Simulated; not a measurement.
**CuCl: stress in a strained cell**

Aim: deform CuCl (zz strain of -2 %) and compute stress, forces and field gradients with LAPW, PAW and all-electron datasets made for the crystal.

Program: an electronic-structure code. Level of theory: DFT PBE, scalar-relativistic. These are calculated values, not measurements.

## 1. The structure to begin with

Symmetry: P6_3mc, No. 186, hexagonal system. The conventional cell has a = 3.910 Å, b = 3.910 Å, c = 6.420 Å, α = 90.00°, β = 90.00°, γ = 120.00°. Around Cu (site symmetry 3m) lie 4 Cl at 2.38 to 2.47 Å. Cl (site symmetry 3m) is surrounded by 4 Cu at 2.38 to 2.47 Å.

As a file:

```
CELL_PARAMETERS angstrom
3.91000 0.00000 0.00000
-1.95500 3.38616 0.00000
0.00000 0.00000 6.42000
ATOMIC_POSITIONS crystal
Cu 0.33333 0.66667 0.00000
Cu 0.66667 0.33333 0.50000
Cl 0.33333 0.66667 0.38500
Cl 0.66667 0.33333 0.88500
```

Atoms are numbered in the order of the input: Cu1, Cu2, Cl3, Cl4.

## 2. After the deformation

Space group P6_3mc before, P6_3mc after.

## 3. All-electron LAPW

input.yaml

```yaml
crystal:
  lattice:
    - [3.9100002906, 0.0, 0.0]
    - [-1.9550001453, 3.3861595805, 0.0]
    - [0.0, 0.0, 6.2916]
  atoms:
    - { symbol: Cu, position: [0.3333333333, 0.6666666667, 0.0] }
    - { symbol: Cu, position: [0.6666666667, 0.3333333333, 0.5] }
    - { symbol: Cl, position: [0.3333333333, 0.6666666667, 0.385] }
    - { symbol: Cl, position: [0.6666666667, 0.3333333333, 0.885] }
kpoints:
  mp_grid: { grid: [12, 12, 7] }
  band_path:
    path:
      - [0.0, 0.0, 0.0]
      - [0.5, 0.0, 0.0]
      - [0.3333333333, 0.3333333333, 0.0]
      - [0.0, 0.0, 0.0]
      - [0.0, 0.0, 0.5]
      - [0.5, 0.0, 0.5]
      - [0.3333333333, 0.3333333333, 0.5]
      - [0.0, 0.0, 0.5]
      - [0.5, 0.0, 0.5]
    npoints: 5
scf:
  occupations: { method: fermi_dirac, width: 0.03 }
hamiltonian:
  xc: pbe
  pseudopotentials: { kind: all_electron, lapw: { basis_error: 0.001 } }
output:
  forces: true
  stress: true
  eigenvalues: true
```

Command:

```
$ dft run input.yaml --threads 1 --pin off --max-ram 6144MiB --backend cpu --events-out ev --progress --plain --runs-dir out
```

Standard output:

```text
LAPW: plane waves up to 8.550 Å⁻¹, error target 1.0e-3 eV per atom; small_component_spin mean_spin; Cl in spheres of 1.062 Å, 15 of its electrons in bands, Dirac shells []; Cu in spheres of 1.309 Å, 19 of its electrons in bands, Dirac shells []
Engine: dft
Pseudopotentials: kind: all_electron
Pseudopotential: Cu, LAPW, valence charge 19, Koelling and Harmon's equation, gaussian nucleus
Pseudopotential: Cl, LAPW, valence charge 15, Koelling and Harmon's equation, gaussian nucleus
Functional definition: PBE
  parameter kappa = 0.804
  parameter beta = 0.06672455060314922
  exchange = pbe_x(kappa = kappa, mu = beta*pi^2/3)
  correlation = pbe_c(beta = beta)
Crystal: 4 atoms, lattice volume = 83.300 Å³
Basis set: ecut = 278.54216670741135 eV, 881 PW (Γ), exchange–correlation at level 2
Bands: 41, of which v1, the nominal top of the filled ones, is band 34 counted from 1 (33 counted from 0)
Symmetry: 12 space group operations
Space group: P63mc (ITA 186), of the structure as read, at distance tolerance 4.4e-5 Å
k-points: 76 of 1008 (time reversal used)
Non-local potential: Cu, projectors of the file, none
Non-local potential: Cl, projectors of the file, none
Initial density: superposition of atomic densities (chi_scale 0.1, normalization cell, long waves kept (reshape's long-wave potential 0.00 eV rms))
Initial wavefunctions: plane waves of lowest kinetic energy (no species holds an atomic orbital)
Functional: x = pbe(κ = 0.804, μ = 0.2195149727645171), c = pbe(β = 0.06672455060314922)
iter 1 solved again at ethr=9.90e-4 eV; its pass at ethr=1.00e-1 eV (dr2=6.73e-1 eV) is discarded
SCF iter   1: F=—  HF=-115186.534274 eV  |F-HF|=—  |Δ(HF+E_count)|=         —  Δρ=2.30e-2  dr2=6.76e-1  ethr=9.90e-4  ⟨swp⟩=2.0  Hψ=21193  notcnv=0
preconditioner: auto → none  [metal: Δε(μ)=0.060 eV  Ē_g=9.441 eV  σ=0.030 eV  W_gap=0.43  n_scr=22 (ndim 8)  ℏωp=24.4 eV  f_vac=0.192  D(μ)=0.15/eV (n_scr^D=0)  sad-step TF]
SCF iter   2: F=—  HF=-115186.594178 eV  |F-HF|=—  |Δ(HF+E_count)|=   5.99e-2  Δρ=1.04e-2  dr2=1.37e-1  ethr=9.90e-4  ⟨swp⟩=3.0  Hψ=10505  notcnv=0
preconditioner: auto → Resta (q_TF=auto, 2.638 Å⁻¹)  ε∞=6.7  [insulator: Δε(μ)=1.231 eV  Ē_g=10.240 eV  σ=0.030 eV  W_gap=1.00  n_scr=22 (ndim 8)  ℏωp=24.4 eV  f_vac=0.194  D(μ)=0.00/eV (n_scr^D=0)  ε∞_Penn≈6.7]
SCF iter   3: F=—  HF=-115186.151074 eV  |F-HF|=—  |Δ(HF+E_count)|=   4.43e-1  Δρ=9.88e-3  dr2=1.27e-1  ethr=2.01e-4  ⟨swp⟩=3.0  Hψ=10223  notcnv=0
SCF iter   4: F=—  HF=-115186.128724 eV  |F-HF|=—  |Δ(HF+E_count)|=         —  Δρ=3.97e-3  dr2=2.13e-2  ethr=1.87e-4  ⟨swp⟩=2.0  Hψ=9500  notcnv=0
the basis was enlarged: its passes take 423.0 KiB over the memory plan, 1 of 1 planned eigensolver slots
iter 5 solved again at ethr=1.90e-6 eV; its pass at ethr=3.14e-5 eV (dr2=1.29e-3 eV) is discarded
SCF iter   5: F=—  HF=-115186.133211 eV  |F-HF|=—  |Δ(HF+E_count)|=   4.49e-3  Δρ=1.07e-3  dr2=1.29e-3  ethr=1.90e-6  ⟨swp⟩=2.0  Hψ=15885  notcnv=0
SCF iter   6: F=—  HF=-115186.133103 eV  |F-HF|=—  |Δ(HF+E_count)|=   1.08e-4  Δρ=3.31e-4  dr2=1.68e-4  ethr=1.90e-6  ⟨swp⟩=3.0  Hψ=9503  notcnv=0
SCF iter   7: F=—  HF=-115186.133464 eV  |F-HF|=—  |Δ(HF+E_count)|=   3.61e-4  Δρ=7.67e-5  dr2=4.47e-6  ethr=2.47e-7  ⟨swp⟩=3.0  Hψ=10402  notcnv=0
SCF iter   8: F=—  HF=-115186.133475 eV  |F-HF|=—  |Δ(HF+E_count)|=   1.06e-5  Δρ=2.40e-5  dr2=8.47e-7  ethr=6.57e-9  ⟨swp⟩=3.0  Hψ=10318  notcnv=0
SCF iter   9: F=—  HF=-115186.133475 eV  |F-HF|=—  |Δ(HF+E_count)|=   3.64e-7  Δρ=6.62e-6  dr2=6.31e-8  ethr=1.25e-9  ⟨swp⟩=3.0  Hψ=9587  notcnv=0
SCF iter  10: F=-115186.133475 eV  HF=-115186.133475 eV  |F-HF|=4.37e-9  |Δ(HF+E_count)|=   2.01e-8  Δρ=1.82e-6  dr2=4.67e-9  ethr=9.27e-11  ⟨swp⟩=3.0  Hψ=10007  notcnv=0
SCF 1 converged in 10 iterations: F = -115186.133475 eV  dr2 = 4.67e-9
NSCF: frozen V_eff on 41 k-points
SCF converged after 10 iterations
Free energy (F): -115186.133475 eV
Harris-Foulkes:  -115186.133475 eV  (|F-HF|=4.37e-9)
Internal energy: -115186.133474 eV  (E = F + TS)
E sigma→0 (E₀):  -115186.133474 eV
Entropy (-TS):   -0.000001 eV (-0.000 meV/atom)
Fermi energy:    7.345848 eV
--- Per-component energies (eV) ---
  E_band       = -4161.365867
  E_kinetic    = 116860.088585
  E_xc         = -5217.504550
  E_electrostatic = -226828.717509  (all electrons and nuclei)
  E_smearing   = -0.000001  (= −TS)
  E_closure    = 0.000000  (closes the sum)
  E_atoms      = -115173.518009  (free atoms, spherical and without spin; not in F)
  Σ components = -115186.133475   (vs F -115186.133475, Δ=0.00e0)
  Basis errors (estimates in eV, not in F): energy 4.5e-4 per atom: plane waves 4.1e-4 (2.5e-4 summed), levels above the bands 8.0e-99, relativity 1.1e-7, radial functions 4.3e-5, core shells 2.6e-11; eigenvalues (radial functions only) 1.0e-6; not estimated: angular momenta, meshes, grids; target (lapw.basis_error) 1.0e-3; muffin-tin radii Cl 1.062 Å, Cu 1.309 Å
--- Forces (eV/Å), atoms counted from 1 ---
  atom   1  Cu    -0.00000000     0.00000000     0.04048471
  atom   2  Cu    -0.00000000    -0.00000000     0.04048471
  atom   3  Cl     0.00000000     0.00000000    -0.04048371
  atom   4  Cl     0.00000000    -0.00000000    -0.04048371
  max |Σ_I F_I| component: 2.00e-6 eV/Å
--- Stress (GPa, compression-positive) ---
       -1.892211       0.000000       0.000000
       -0.000000      -1.892211      -0.000000
        0.000000      -0.000000      -1.432291
  P = ⅓ Tr σ = -1.7389 GPa (-17.389 kbar)
--- Band table (eV; the first three rows and the last of 76) ---
  k-point 0: bands = ["-240.4911", "-240.4911", "-179.4150", "-179.4150", "-179.4150", "-179.4150", "-179.4073", "-179.4073", "-103.8763", "-103.8763", "-61.3084", "-61.3084", "-61.3084", "-61.3084", "-61.3044", "-61.3040", "-9.7514", "-9.3447", "0.7707", "2.2119", "2.2119", "2.2786", "2.2786", "2.4660", "5.6252", "5.6252", "5.8188", "5.8188", "5.8801", "6.6210", "6.6210", "6.8823", "7.0762", "7.0762", "7.5513", "9.5656", "13.5946", "13.5946", "13.8115", "14.0693", "14.5798"]
  k-point 1: bands = ["-240.4911", "-240.4911", "-179.4150", "-179.4150", "-179.4150", "-179.4150", "-179.4073", "-179.4073", "-103.8763", "-103.8763", "-61.3084", "-61.3084", "-61.3084", "-61.3084", "-61.3044", "-61.3041", "-9.7325", "-9.3661", "0.8357", "2.2145", "2.2145", "2.2746", "2.2746", "2.3496", "5.6376", "5.6376", "5.8131", "5.8131", "5.9273", "6.6397", "6.6397", "6.7705", "7.0509", "7.0509", "7.8100", "9.5619", "13.6041", "13.6041", "13.6249", "13.8302", "14.4762"]
  k-point 2: bands = ["-240.4911", "-240.4911", "-179.4150", "-179.4150", "-179.4150", "-179.4150", "-179.4073", "-179.4073", "-103.8763", "-103.8763", "-61.3084", "-61.3084", "-61.3084", "-61.3084", "-61.3043", "-61.3041", "-9.6787", "-9.4254", "1.0244", "2.0526", "2.2222", "2.2222", "2.2637", "2.2637", "5.6710", "5.6710", "5.7942", "5.7942", "6.0555", "6.5950", "6.6949", "6.6949", "6.9811", "6.9811", "8.3479", "9.5188", "13.2152", "13.3336", "13.6516", "13.6516", "14.2345"]
  k-point 75: bands = ["-240.4911", "-240.4911", "-179.4150", "-179.4150", "-179.4150", "-179.4150", "-179.4073", "-179.4073", "-103.8763", "-103.8763", "-61.3086", "-61.3086", "-61.3086", "-61.3086", "-61.3042", "-61.3042", "-9.2616", "-9.2616", "0.9575", "0.9575", "1.5599", "1.6621", "2.4111", "2.4111", "5.5403", "5.5762", "5.7966", "5.7966", "5.9858", "6.0124", "6.0124", "6.0178", "6.3333", "6.3333", "11.3843", "11.3843", "12.5963", "12.9440", "12.9440", "13.0013", "16.2299"]
```

Run time: 2.7 min. Hardware: 1 thread of Arm Neoverse V1, shared host; peak memory 0.6 GiB.

Read from it: pressure -1.74 GPa; gap 0.48 eV, direct at Γ; largest force 0.040 eV/Å.

## 4. Frozen-core PAW

input.yaml

```yaml
crystal:
  lattice:
    - [3.9100002906, 0.0, 0.0]
    - [-1.9550001453, 3.3861595805, 0.0]
    - [0.0, 0.0, 6.2916]
  atoms:
    - { symbol: Cu, position: [0.3333333333, 0.6666666667, 0.0] }
    - { symbol: Cu, position: [0.6666666667, 0.3333333333, 0.5] }
    - { symbol: Cl, position: [0.3333333333, 0.6666666667, 0.385] }
    - { symbol: Cl, position: [0.6666666667, 0.3333333333, 0.885] }
kpoints:
  mp_grid: { grid: [12, 12, 7] }
scf:
  occupations: { method: fermi_dirac, width: 0.03 }
hamiltonian:
  xc: pbe
  pseudopotentials: { kind: paw }
output:
  forces: true
  stress: true
  eigenvalues: true
  efg: { contact_densities: true }
```

Command:

```
$ dft run input.yaml --threads 1 --pin off --max-ram 6144MiB --backend cpu --events-out ev --progress --plain --runs-dir out
```

Standard output:

```text
[... 1 set-up line as earlier in the session ...]
Pseudopotentials: kind: paw
Pseudopotential: Cu, paw, valence charge 19, recommended cutoff 420 eV (normal)
Pseudopotential: Cl, paw, valence charge 7, recommended cutoff 420 eV (normal)
[... 5 set-up lines as earlier in the session ...]
Crystal: 4 atoms, lattice volume = 83.300 Å³
Basis set: ecut = 420 eV, 1653 PW (Γ), exchange–correlation on 54×54×90 points (8 copies of the dense FFT grid, shifted against one another)
Bands: 32, of which v1, the nominal top of the filled ones, is band 26 counted from 1 (25 counted from 0)
[... 2 set-up lines as earlier in the session ...]
k-points: 76 of 1008 (time reversal used)
Non-local potential: Cu, projectors of the file, l = 0: 3, l = 1: 2, l = 2: 3, l = 3: 1
Non-local potential: Cl, projectors of the file, l = 0: 2, l = 1: 2, l = 2: 2
PAW form: soft (Blöchl's): semilocal exchange-correlation on the pseudo side does not see the compensation charge
PAW one-centre angular grid: Cu, 590 points (default); XC on 64 Gauss nodes
PAW one-centre angular grid: Cl, 110 points (default); XC on 64 Gauss nodes
Initial density: superposition of atomic densities (neutral atoms: chi_scale 0, normalization atom), corrected by the library's trained network
Initial wavefunctions: pseudopotential atomic-orbital guess
[... 1 set-up line as earlier in the session ...]
SCF iter   1: F=—  HF=-15410.829585 eV  |F-HF|=—  |Δ(HF+E_count)|=         —  Δρ=1.32e-3  dr2=8.81e-4  ethr=1.77e-3  ⟨swp⟩=6.5  Hψ=10476  notcnv=0  defer=2
preconditioner: auto → Resta (q_TF=auto, 2.522 Å⁻¹)  ε∞=7.7  [insulator: Δε(μ)=0.486 eV  Ē_g=9.406 eV  σ=0.030 eV  W_gap=1.00  n_scr=22 (ndim 8)  ℏωp=24.4 eV  f_vac=0.157  D(μ)=0.00/eV (n_scr^D=0)  ε∞_Penn≈7.7]
SCF iter   2: F=—  HF=-15410.830048 eV  |F-HF|=—  |Δ(HF+E_count)|=   4.63e-4  Δρ=8.89e-4  dr2=3.72e-4  ethr=1.69e-6  ⟨swp⟩=2.7  Hψ=5468  notcnv=0  defer=24
SCF iter   3: F=—  HF=-15410.829929 eV  |F-HF|=—  |Δ(HF+E_count)|=   1.19e-4  Δρ=3.45e-4  dr2=9.26e-5  ethr=7.15e-7  ⟨swp⟩=3.0  Hψ=4260  notcnv=0  defer=3
automatic band count: iteration 3 solves 31 bands in place of 32: the levels show a gap, and the empty bands left out lie too high to hold charge; the band table lists the bands solved (type scf.n_extra_bands for more)
SCF iter   4: F=—  HF=-15410.829961 eV  |F-HF|=—  |Δ(HF+E_count)|=   3.17e-5  Δρ=1.10e-4  dr2=1.45e-5  ethr=1.78e-7  ⟨swp⟩=2.3  Hψ=3377  notcnv=0  defer=3
SCF iter   5: F=—  HF=-15410.829967 eV  |F-HF|=—  |Δ(HF+E_count)|=   5.83e-6  Δρ=4.63e-5  dr2=2.80e-6  ethr=2.79e-8  ⟨swp⟩=2.0  Hψ=3413  notcnv=0  defer=3
SCF iter   6: F=—  HF=-15410.829969 eV  |F-HF|=—  |Δ(HF+E_count)|=   2.42e-6  Δρ=1.44e-5  dr2=1.85e-7  ethr=5.38e-9  ⟨swp⟩=2.0  Hψ=3465  notcnv=0  defer=3
SCF iter   7: F=-15410.829970 eV  HF=-15410.829970 eV  |F-HF|=1.52e-8  |Δ(HF+E_count)|=   2.19e-7  Δρ=4.96e-6  dr2=2.06e-8  ethr=1.92e-10  ⟨swp⟩=6.9  Hψ=10022  notcnv=0
SCF 1 converged in 7 iterations: F = -15410.829970 eV  dr2 = 2.06e-8
SCF converged after 7 iterations
Free energy (F): -15410.829970 eV
Harris-Foulkes:  -15410.829970 eV  (|F-HF|=1.52e-8)
Internal energy: -15410.829968 eV  (E = F + TS)
E sigma→0 (E₀):  -15410.829969 eV
Entropy (-TS):   -0.000001 eV (-0.000 meV/atom)
Fermi energy:    7.034926 eV
--- Per-component energies (eV) ---
  E_band       = -1062.607651
  E_kinetic    = 922.525533
  E_local      = -11911.448195  (includes V_loc(G=0)·N_el)
  E_nonlocal   = 875.377650
  E_hartree    = 5238.594117
  E_xc         = -386.833748
  E_vxc        = -466.505754  (∫ρ·V_xc dr)
  E_paw        = -4678.071052  (= ΣΔE_a)
  E_vpaw       = -959.731202  (= ΣTr[D̂ρ^β])
  E_aug_tail   = 0.000754  (compensation charges beyond the density's cutoff)
  E_ewald      = -5470.975029
  E_smearing   = -0.000001  (= −TS)
  E_closure    = -0.000000  (closes the sum)
  Σ components = -15410.829970   (vs F -15410.829970, Δ=0.00e0)
--- Forces (eV/Å), atoms counted from 1 ---
  atom   1  Cu     0.00000000     0.00000000     0.04033974
  atom   2  Cu    -0.00000000    -0.00000000     0.04033974
  atom   3  Cl     0.00000000    -0.00000000    -0.04030740
  atom   4  Cl    -0.00000000     0.00000000    -0.04030740
  max |Σ_I F_I| component: 6.47e-5 eV/Å
--- Stress (GPa, compression-positive) ---
       -1.925123      -0.000000       0.000000
       -0.000000      -1.925123       0.000000
        0.000000       0.000000      -1.459787
  P = ⅓ Tr σ = -1.7700 GPa (-17.700 kbar)
--- PAW observables at the nuclei: V_zz in 10²¹ V/m², potentials from the cell's mean, atoms counted from 1 ---
  atom   1  Cu V_zz =    +0.535839   η = 0.0000   by run symmetry: allowed
            electrostatic potential = -3753.699226 V   contact ρ = 147533.984881 e/Å³
  atom   2  Cu V_zz =    +0.535839   η = 0.0000   by run symmetry: allowed
            electrostatic potential = -3753.699226 V   contact ρ = 147533.984881 e/Å³
  atom   3  Cl V_zz =    -1.081861   η = 0.0000   by run symmetry: allowed
            electrostatic potential = -1774.003544 V   contact ρ = 24094.917144 e/Å³
  atom   4  Cl V_zz =    -1.081861   η = 0.0000   by run symmetry: allowed
            electrostatic potential = -1774.003544 V   contact ρ = 24094.917144 e/Å³
--- Band table (eV; the first three rows and the last of 76) ---
  k-point 0: bands = ["-104.1864", "-104.1863", "-61.6185", "-61.6185", "-61.6184", "-61.6184", "-61.6138", "-61.6135", "-10.0631", "-9.6554", "0.4594", "1.9016", "1.9016", "1.9688", "1.9688", "2.1561", "5.3139", "5.3139", "5.5075", "5.5075", "5.5686", "6.3097", "6.3097", "6.5717", "6.7655", "6.7655", "7.2402", "9.2545", "13.2811", "13.2811", "13.5003"]
  k-point 1: bands = ["-104.1864", "-104.1863", "-61.6185", "-61.6185", "-61.6184", "-61.6184", "-61.6138", "-61.6135", "-10.0441", "-9.6769", "0.5245", "1.9042", "1.9042", "1.9647", "1.9647", "2.0397", "5.3262", "5.3262", "5.5017", "5.5017", "5.6159", "6.3284", "6.3284", "6.4597", "6.7401", "6.7401", "7.4991", "9.2508", "13.2907", "13.2907", "13.3137"]
  k-point 2: bands = ["-104.1864", "-104.1863", "-61.6185", "-61.6185", "-61.6184", "-61.6184", "-61.6137", "-61.6135", "-9.9903", "-9.7364", "0.7134", "1.7425", "1.9120", "1.9120", "1.9538", "1.9538", "5.3597", "5.3597", "5.4828", "5.4828", "5.7441", "6.2840", "6.3837", "6.3837", "6.6703", "6.6703", "8.0370", "9.2076", "12.9039", "13.0210", "13.3386"]
  k-point 75: bands = ["-104.1863", "-104.1863", "-61.6186", "-61.6186", "-61.6186", "-61.6186", "-61.6136", "-61.6136", "-9.5722", "-9.5722", "0.6467", "0.6467", "1.2488", "1.3512", "2.1006", "2.1006", "5.2286", "5.2645", "5.4852", "5.4852", "5.6745", "5.7007", "5.7007", "5.7066", "6.0220", "6.0220", "11.0724", "11.0724", "12.2862", "12.6328", "12.6328"]
```

It took 20 s on 1 thread of Arm Neoverse V1, shared host; peak memory 0.41 GiB.

This run gives: pressure -1.77 GPa; gap on the k mesh 0.47 eV; largest force 0.040 eV/Å; Vzz Cu1 0.54 (η = 0.00), Cl3 -1.08 (η = 0.00) (10²¹ V/m²).

(Part 1 of 2 ends here.)
